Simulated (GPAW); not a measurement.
Runs of GPAW 26.7.0 on SiC (Moissanite 3C). Symmetry: F-43m, No. 216, cubic system. Conventional cell: a = 4.358 Å, b = 4.358 Å, c = 4.358 Å, α = 90.00°, β = 90.00°, γ = 90.00°. Si (site symmetry -43m) is surrounded by 4 C at 1.89 Å. C (site symmetry -43m) is surrounded by 4 Si at 1.89 Å. 

```tsv
task	level	potentials or basis	cell	k mesh	cutoff (eV)	smearing	maxiter	band path	band points	valence bands	conduction bands	gap on the mesh (eV)	pressure (GPa)	V0 of scaled cells (Å³/atom)	B0 (GPa)
equation of state	C09-vdW	GPAW PAW data sets (gpaw-data 1.2.1), pw	as given	10 × 10 × 10	800	fermi-dirac 0.05 eV	150	-	-	-	-	-	-	10.48	217
single point	PBEsol	PAW data sets generated in the run's folder for this functional, pw	the cell as VASP's run set it	10 × 10 × 10	800	gaussian 0.1 eV	150	-	-	-	-	1.24	(a)	-	-
band structure	BP86	PAW data sets generated in the run's folder for this functional, pw	as given	10 × 10 × 10	800	fermi-dirac 0.05 eV	150	GXWKGLUWLK,UX	80	-	-	1.44	(b)	-	-
band structure	PW91	PAW data sets generated in the run's folder for this functional, pw	as given	10 × 10 × 10	800	fermi-dirac 0.05 eV	150	GXWKGLUWLK,UX	80	-	-	(d)	4.0	-	-
single point	LDA	the program's PAW data sets (release 1.2.1) made for this functional, pw	as given	8 × 8 × 8	650	fermi-dirac 0.05 eV	120	-	-	-	-	1.31	-3.2	-	-
band structure	revPBE	the program's PAW data sets (release 1.2.1) made for this functional, pw	as given	10 × 10 × 10	800	fermi-dirac 0.05 eV	150	GXWKGLUWLK,UX	100	-	-	1.35	(c)	-	-
band structure	RPBE	the program's PAW data sets (release 1.2.1) made for this functional, pw	as given	10 × 10 × 10	800	fermi-dirac 0.05 eV	150	GXWKGLUWLK,UX	100	-	-	1.36	7.8	-	-
equation of state	PW91+D3(BJ)	PAW data sets generated in the run's folder for this functional, pw	as given	10 × 10 × 10	800	fermi-dirac 0.05 eV	150	-	-	-	-	-	-	10.39	219
```

Alike in all rows: no spin polarisation.

Q: Estimate the missing entries.

A: (a) 1.0; (b) 5.6; (c) 7.0; (d) 1.39.

Caveats: the PAW data sets were made with another functional, which shifts forces and pressure a little (some runs); the cutoff is short for stress and forces, so pressures can be off by a GPa or more (some runs).

A k mesh can miss the band edges.

Runs at the PBE level aren't shown here.

Run times: 8 timed runs behind this (inputs of 2 atoms) took 4.4 to 79 s of wall time each (median 27 s), on one thread of Arm Neoverse V1 or Arm Neoverse V2. Of these: LDA single point, 4.4 s; PBEsol single point, 15 s; RPBE band structure, 25 s; PW91 band structure, 29 s; C09-vdW equation of state, 77 s; PW91+D3(BJ) equation of state, 79 s. This isn't a like-for-like benchmark. The hosts were shared with other jobs, which can slow a run.
